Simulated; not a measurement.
Molecular dynamics on a 2×2×1 supercell (12 atoms) of MgBr2 (P-3m1), relaxed with r2SCAN+rVV10. Forces come from PBEsol: Langevin thermostat and barostat (NPT), 300 K, steps of 2 fs. Spin polarisation is off, nuclei are classical, and the run is far too short for thermal averages.

```yaml
crystal:
  lattice:
    - [7.6544564056, 0.0, 0.0]
    - [-3.8272282028, 6.6289536994, 0.0]
    - [0.0, 0.0, 6.2704687886]
  atoms:
    - { symbol: Mg, position: [0.0, 0.0, 0.0] }
    - { symbol: Br, position: [0.1666666667, 0.3333333333, 0.2391986164] }
    - { symbol: Br, position: [0.3333333333, 0.1666666667, 0.7608013836] }
    - { symbol: Mg, position: [0.0, 0.5, 0.0] }
    - { symbol: Br, position: [0.1666666667, 0.8333333333, 0.2391986164] }
    - { symbol: Br, position: [0.3333333333, 0.6666666667, 0.7608013836] }
    - { symbol: Mg, position: [0.5, 0.0, 0.0] }
    - { symbol: Br, position: [0.6666666667, 0.3333333333, 0.2391986164] }
    - { symbol: Br, position: [0.8333333333, 0.1666666667, 0.7608013836] }
    - { symbol: Mg, position: [0.5, 0.5, 0.0] }
    - { symbol: Br, position: [0.6666666667, 0.8333333333, 0.2391986164] }
    - { symbol: Br, position: [0.8333333333, 0.6666666667, 0.7608013836] }
kpoints:
  mp_grid: { grid: [3, 3, 2] }
hamiltonian:
  xc: pbesol
scf:
  occupations: { method: fermi_dirac, width: 0.026 }
md:
  ensemble: npt_langevin
  temperature: 300
  timestep: 2.0
  n_steps: 30
  initial_velocities: maxwell_boltzmann
  seed: 744
```

Run as `dft run input.yaml --threads 4 --pin off --max-ram 3686MiB --backend cpu --events-out ev --progress --plain --runs-dir out`. It took 110 s on 4 threads of Arm Neoverse V1 (shared host), load about 0.3 per core; peak host memory 0.82 GiB.

Question: How do temperature and energy develop?

Answer: The temperature starts at 275 K, is lowest at step 13 (113 K, 26 fs) and ends at 219 K. The thermostat hasn't had time to restore it. The atoms start on their lattice sites with kinetic energy alone, so much of it first passes into potential energy.
```
step  t (fs)  T (K)  free energy F from step 0 (meV/atom)  kinetic energy (meV/atom)  pressure (GPa)  volume (Å³/atom)  largest force (eV/Å)
   0       0    275                                   0.0                       35.5            0.19             26.51                  0.04
   1       2    268                                   0.2                       34.7            0.15             26.51                  0.08
   2       4    238                                   0.6                       30.8            0.09             26.51                  0.15
   3       6    246                                   1.3                       31.8            0.07             26.51                  0.22
   4       8    235                                   2.1                       30.3            0.03             26.51                  0.29
   5      10    229                                   3.2                       29.6           -0.02             26.53                  0.35
   6      12    222                                   4.4                       28.7           -0.08             26.55                  0.41
   7      14    238                                   5.9                       30.8           -0.10             26.58                  0.47
   8      16    188                                   7.4                       24.3           -0.16             26.60                  0.53
   9      18    195                                   8.8                       25.2           -0.17             26.61                  0.57
  10      20    145                                  10.1                       18.8           -0.20             26.63                  0.59
  11      22    128                                  11.3                       16.6           -0.21             26.64                  0.61
  12      24    120                                  12.3                       15.5           -0.21             26.66                  0.62
  13      26    113                                  13.4                       14.6           -0.22             26.68                  0.62
  14      28    149                                  14.5                       19.3           -0.20             26.69                  0.64
  15      30    150                                  15.8                       19.3           -0.21             26.71                  0.66
  16      32    159                                  17.2                       20.6           -0.22             26.73                  0.69
  17      34    173                                  18.6                       22.4           -0.22             26.75                  0.71
  18      36    135                                  19.7                       17.4           -0.26             26.76                  0.73
  19      38    129                                  20.6                       16.7           -0.29             26.76                  0.73
  20      40    135                                  21.3                       17.4           -0.31             26.77                  0.72
  21      42    152                                  21.6                       19.6           -0.33             26.78                  0.70
  22      44    157                                  21.8                       20.3           -0.35             26.77                  0.68
  23      46    168                                  21.8                       21.7           -0.37             26.76                  0.64
  24      48    161                                  21.6                       20.8           -0.39             26.75                  0.62
  25      50    168                                  21.4                       21.8           -0.40             26.74                  0.59
  26      52    172                                  21.2                       22.2           -0.40             26.73                  0.57
  27      54    183                                  21.0                       23.6           -0.39             26.71                  0.55
  28      56    199                                  21.0                       25.8           -0.36             26.68                  0.53
  29      58    190                                  21.1                       24.6           -0.32             26.64                  0.51
  30      60    219                                  21.3                       28.3           -0.24             26.58                  0.50
```

Positions (Å) and forces (eV/Å) at step 30:
```
cell (Å): 7.661 0.000 0.000; -3.830 6.634 0.000; 0.000 0.000 6.276
Mg   0.032   0.043   0.182    -0.070   0.201  -0.230
Br   0.045   2.337   1.576    -0.127  -0.280  -0.319
Br   1.848   1.095   4.774     0.161   0.143   0.132
Mg  -2.012   3.242   0.102     0.254  -0.038  -0.121
Br  -1.910   5.468   1.496     0.204   0.170   0.042
Br   0.063   4.322   4.762    -0.217   0.122  -0.096
Mg   3.809  -0.076  -0.225     0.040   0.208   0.391
Br   3.736   2.176   1.549     0.137  -0.076  -0.412
Br   5.780   1.111   4.718    -0.083   0.012   0.434
Mg   2.017   3.460  -0.071    -0.036  -0.485   0.133
Br   1.914   5.518   1.507    -0.083   0.275  -0.088
Br   3.954   4.546   4.769    -0.179  -0.251   0.134
```
